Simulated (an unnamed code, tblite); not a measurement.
# AgBiSCl₂ with GFN1-xTB from a Python script

These are simulated results from tblite 0.8.0, not measurements. The cell began as a measured structure and was relaxed with r2SCAN+rVV10 in plane waves (unnamed code). All runs are without spin polarisation.

It is orthorhombic, Cmcm (No. 63); a = 3.987 Å, b = 13.610 Å, c = 8.739 Å in the conventional setting, 23.71 Å³ an atom. Ag is surrounded by 2 S at 2.45 Å and 4 Cl at 2.97 Å; Bi is surrounded by 2 S at 2.67 Å and 6 Cl at 2.83–3.14 Å; S is surrounded by 2 Ag at 2.45 Å and 2 Bi at 2.67 Å; Cl is surrounded by 3 Bi at 2.83–3.14 Å and 2 Ag at 2.97 Å.

tblite solves periodic systems at the zone centre alone, so the script builds a cluster of 3×1×1 conventional cells (60 atoms), which folds in a coarse mesh of k points.

The script, run.py:

```python
import json
from ase import Atoms
from ase.build import make_supercell
from ase.units import Bohr, GPa, Hartree
from tblite.interface import Calculator

atoms = Atoms(['Ag', 'Ag', 'Bi', 'Bi', 'S', 'S', 'Cl', 'Cl', 'Cl', 'Cl'],
              cell=[[1.99371665, -6.80478538, 0.0], [1.99371665, 6.80478538, 0.0], [0.0, 0.0, 8.73860267]],
              scaled_positions=[[0.0, 0.0, 0.5], [0.0, 0.0, 0.0], [0.711480387, 0.288519613, 0.25], [0.288519613, 0.711480387, 0.75], [0.081136281, 0.918863719, 0.25], [0.918863719, 0.081136281, 0.75], [0.656621065, 0.343378935, 0.562444592], [0.343378935, 0.656621065, 0.062444592], [0.343378935, 0.656621065, 0.437555408], [0.656621065, 0.343378935, 0.937555408]],
              pbc=True)
cluster = make_supercell(atoms, [[3, 3, 0], [-1, 1, 0], [0, 0, 1]])
calc = Calculator('GFN1-xTB', cluster.numbers, cluster.positions / Bohr, lattice=cluster.cell[:] / Bohr, periodic=cluster.pbc)
calc.set('temperature', 0.02 / Hartree)
calc.set('max-iter', 150)
res = calc.singlepoint()
levels = res.get('orbital-energies') * Hartree
nv = round(res.get('orbital-occupations').sum() / 2)
cells = len(cluster) // len(atoms)
out = {'energy_per_cell': res.get('energy') * Hartree / cells, 'homo': levels[nv - 1], 'lumo': levels[nv],
       'stress': (-res.get('virial') * Hartree / cluster.get_volume() / GPa).tolist(), 'charges': res.get('charges')[:len(atoms)].tolist(), 'electrons': 2 * nv / cells}
json.dump(out, open('results.json', 'w'))
for key, value in out.items():
    print(key, value)
```

Command: `python run.py`.

The log:

```
------------------------------------------------------------
  cycle        total energy    energy error   density error
------------------------------------------------------------
      1     -216.9211348352  -2.1651738E+02   9.2659545E-01
      2     -219.5943702447  -2.6732354E+00   4.4977150E-01
      3     -220.8471663075  -1.2527961E+00   3.6438898E-01
      4     -221.2712849340  -4.2411863E-01   2.3073699E-01
      5     -222.1499553878  -8.7867045E-01   4.1723330E-02
      6     -222.1620933968  -1.2138009E-02   4.0956472E-03
      7     -222.1622700204  -1.7662355E-04   4.5533926E-04
      8     -222.1622420097   2.8010654E-05   1.2687802E-03
      9     -222.1622656967  -2.3687028E-05   5.2191326E-04
     10     -222.1622703833  -4.6865478E-06   9.5239420E-05
     11     -222.1622705406  -1.5730393E-07   7.1278423E-06
------------------------------------------------------------

energy_per_cell -1007.5572172883294
homo -9.357965249229164
lumo -7.890703638971028
stress [[-7.010453929064586, 3.4945218964407464e-08, -6.334190461864738e-09], [3.494521903033619e-08, -5.422519216974664, 1.494094631851351e-07], [-6.334190494765586e-09, 1.494094631851351e-07, -5.3832715831989155]]
charges [0.25157638122316306, 0.25157670812572785, 0.9586775588747907, 0.958677608508741, -0.2406120678326951, -0.24060266340003592, -0.4848240940617294, -0.484823381732735, -0.4848234253136683, -0.4848249804462151]
electrons 72.0
```

The cycle table is in hartree for the whole cluster, and the lines after it are in eV (the energy for one cell). The printed stress is in GPa and positive in compression, and the pressure is its mean diagonal.

GFN1-xTB gives a gap of 1.47 eV. On the same cell, plane-wave PBE (unnamed code, 6×6×4 k points and the special points) gives a gap of 1.05 eV and r2SCAN a gap of 1.34 eV; on shared hosts these took about 50 and 110 core-seconds on the 10-atom cell. Spin-orbit coupling, left out in all these runs, can cut or reorder the gap by tenths of an eV, up to about 1 eV with Pb or Bi. xTB was fitted to molecules, so gaps, charges and pressures of solids can be far off, and the gap also depends on the size of the cluster.

The same script was run on cells scaled at fixed shape and fractional coordinates:

| volume (Å³/atom) | energy (meV/atom) | pressure (GPa, positive in compression) | gap (eV) |
| --- | --- | --- | --- |
| 20.87 | -24.2 | 4.57 | 1.83 |
| 22.29 | -35.1 | -1.70 | 1.62 |
| 23.71 | 0.0 | -5.94 | 1.47 |
| 25.13 | 66.2 | -8.79 | 1.36 |
| 26.56 | 153.3 | -10.68 | 1.28 |

A Birch-Murnaghan fit puts the minimum at 21.84 Å³/atom, 7.9 % below the given cell, with a bulk modulus of 88.8 GPa at fixed shape.

xTB was fitted mostly to molecules, and a small cluster samples few k points, so gaps, pressures and kinks along a curve can be far from a solid's.

Spin-orbit coupling is left out; in compounds of Pb, Bi, Tl or Hg it can lower a gap by up to about 1 eV, split its edges or invert the bands.
